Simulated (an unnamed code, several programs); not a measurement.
YPO₄ (started from an entry of an open crystallographic database), relaxed with r2SCAN in the unnamed code (plane waves, PAW): it is tetragonal, I4_1/amd (No. 141); conventional cell a = 6.903 Å, c = 6.026 Å, 11.97 Å³ an atom. Y is surrounded by 8 O at 2.31–2.38 Å; P is surrounded by 4 O at 1.54 Å; O is surrounded by 1 P at 1.54 Å and 2 Y at 2.31–2.38 Å. The cell was then scaled with its shape and fractional coordinates held, which makes it stiffer than a relaxed compression. Spin-unpolarised throughout; all numbers are computed.

```tsv
V (Å³/atom)	E (meV/atom)
11.247	30.94
11.606	7.33
11.965	0.00
12.683	24.95
```

Q: Pass a cubic E = c₀ + c₁u + c₂u² + c₃u³, with u = V − 11.875 Å³, through these points.

A: c₀ = 0.43, c₁ = -9.845, c₂ = 56.451, c₃ = -8.3120 (meV and Å³).

Q: Where is the minimum, and what bulk modulus follows?

A: dE/du = 0 at u = +0.089, so V₀ = 11.96 Å³. B = V₀ d²E/dV² = 11.96 × (2c₂ + 6c₃u) = 11.96 × 108.466 = 1298 meV/Å³, and 1 meV/Å³ is 0.16022 GPa: 208 GPa. A third-order Birch-Murnaghan fit to all five points gives 11.97 Å³ and 206 GPa.

Q: Predict the energy and the pressure at the withheld volume, 12.324 Å³.

A: With u = +0.449: E ≈ 6.64 meV and P = −dE/dV ≈ -5.74 GPa. The run gives 6.55 meV and, from its stress, -5.71 GPa.

Run times: 5 of the runs behind this (r2SCAN single point; inputs of 12 atoms) needed 11 to 16 s of wall time each (median 12 s), on 2 threads of Intel Xeon Platinum 8488C (Sapphire Rapids). Launch command: `dft run input.yaml --threads 2 --pin off --max-ram 3686MiB --backend cpu --events-out ev --progress --plain --runs-dir out`. The hosts were shared with other jobs. The unnamed code was a development build.
